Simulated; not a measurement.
ZnNi: enthalpy under pressure, worked through

Method: DFT r2SCAN, scalar-relativistic, plane waves, PAW. (500 eV cutoff, 14×14×14 k-mesh, Gaussian smearing of 0.10 eV, collinear spin)

The relaxed crystal:

```yaml
crystal:
  lattice:
    - [2.84981, 0.00000, 0.00000]
    - [0.00000, 2.84981, 0.00000]
    - [0.00000, 0.00000, 2.84981]
  atoms:
    - { symbol: Zn, position: [0.50000, 0.50000, 0.50000] }
    - { symbol: Ni, position: [0.00000, 0.00000, 0.00000] }
```

Cell and atoms were relaxed at each target pressure within the start's symmetry (Pm-3m), at zero temperature; other phases can be more stable under pressure. H = E + PV with P the target; E is the free energy at the smearing used, whose derivative the pressure is, per atom and counted from zero pressure. The mesh named is that at zero pressure; some other pressures ran on another.

With moments and this functional the run may sit in a state above the lowest one. Starting moments were lost in some runs.

```
P (GPa) V (Å³/atom) E − E0 (meV) H − H0 (meV)
      0       11.572           0.0           0.0
      2       11.440           0.8         143.6
      5       11.254           4.9         356.1
     10       10.982          17.6         703.0
     20       10.522          60.0        1373.5
     40        9.848         183.7        2642.2
```

Problem. Thermodynamics gives dH/dP = V along a relaxed path. Integrate V over P by the trapezoid rule and compare with the computed enthalpies.

Solution. With 1 eV/Å³ = 160.22 GPa, each step adds the mean volume times ΔP / 160.22:
```csv
P (GPa),∫V dP (meV),H − H0 (meV),difference (meV)
2,143.6,143.6,0.0
5,356.1,356.1,0.0
10,703.1,703.0,0.0
20,1374.1,1373.5,0.6
40,2645.5,2642.2,3.3
```

V(P) curves upward, so the trapezoid rule runs high; integrating a smooth curve through the same points (P as a polynomial of degree 4 in ln V) puts that excess at about 3.5 meV at 40 GPa, against the 3.3 meV found.

Problem. At 40 GPa, how much of the enthalpy change is stored energy and how much is the PV term?

Solution. E rises by 184 meV/atom and PV is 40 × 9.848 / 160.22 = 2459 meV/atom, so PV makes 93 % of ΔH. So between rival structures at high pressure a small difference in volume can outweigh the difference in energy: 1 % of this volume is worth 24.6 meV/atom at this pressure.

Problem. What bulk modulus do the lowest pressures give?

Solution. From the pressures that the runs reached, -2.00 GPa (11.716 Å³) and 2.01 GPa (11.440 Å³), B = −ΔP/Δln V = 4.01 / 0.0239 = 168 GPa, a mean over that range.

Run times: 7 of the runs behind this (inputs of 2 atoms) needed 76 s to 2.1 min of wall time each (median 1.8 min), on one thread of Arm Neoverse V1. Among them: r2SCAN cell relaxation, 76 s. Launch command: `dft run input.yaml --threads 1 --pin off --max-ram 2560MiB --backend cpu --events-out ev --progress --plain --runs-dir out`. The hosts were shared with other jobs. The program was a development build.
